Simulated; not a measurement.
# Relativistic treatment of YZn

```xyz
2
Lattice="3.5624 0.0000 0.0000 0.0000 3.5624 0.0000 0.0000 0.0000 3.5624" Properties=species:S:1:pos:R:3 pbc="T T T"
Y     0.0000    0.0000    0.0000
Zn    1.7812    1.7812    1.7812
```

Atom numbers follow the list: Y1, Zn2.

The conventional cell has a = 3.562 Å, b = 3.562 Å, c = 3.562 Å, α = 90.00°, β = 90.00°, γ = 90.00°. Around Y (atom 1) lie 8 Zn at 3.09 Å. Around Zn (atom 2) lie 8 Y at 3.09 Å.

The cell is the one relaxed in the Materials Project (mp-2516), not relaxed further here; entries there can be hypothetical.

Spin polarisation is left out, and whether a magnetic state lies lower isn't shown here.

One fixed cell is solved with PBEsol by PAW with the default files under different relativistic treatments. Pressure is positive in compression.

Sampling and basis: a Γ-centred 10×10×10 k mesh, Fermi–Dirac smearing of 0.05 eV, cutoff 420 eV, no spin polarisation; the PAW files were made with PBE, and the program remakes their frozen cores for this functional.

| setting | P (GPa) | lowest level at Γ above −25 eV, from the valence-band top or, without a gap, the Fermi level (eV) |
| --- | --- | --- |
| scalar-relativistic | -2.15 | ? |
| with spin–orbit coupling | -2.16 | ? |

**Question.** Give the missing entry: row "scalar-relativistic", column "lowest level at Γ above −25 eV, from the valence-band top or, without a gap, the Fermi level (eV)".

**Answer.** -22.47.

**Question.** What belongs in the row "with spin–orbit coupling", column "lowest level at Γ above −25 eV, from the valence-band top or, without a gap, the Fermi level (eV)"?

**Answer.** -23.46.

Run times: of two timed runs behind this (inputs of 2 atoms), the shorter took 18 s of wall time and the longer 21 s, on one thread of Arm Neoverse N1 (where recorded). Launch command: `dft run input.yaml --threads 1 --pin off --max-ram 2048MiB --backend cpu --events-out ev --progress --plain --runs-dir out`. Some hosts were shared, and the program was a development build.
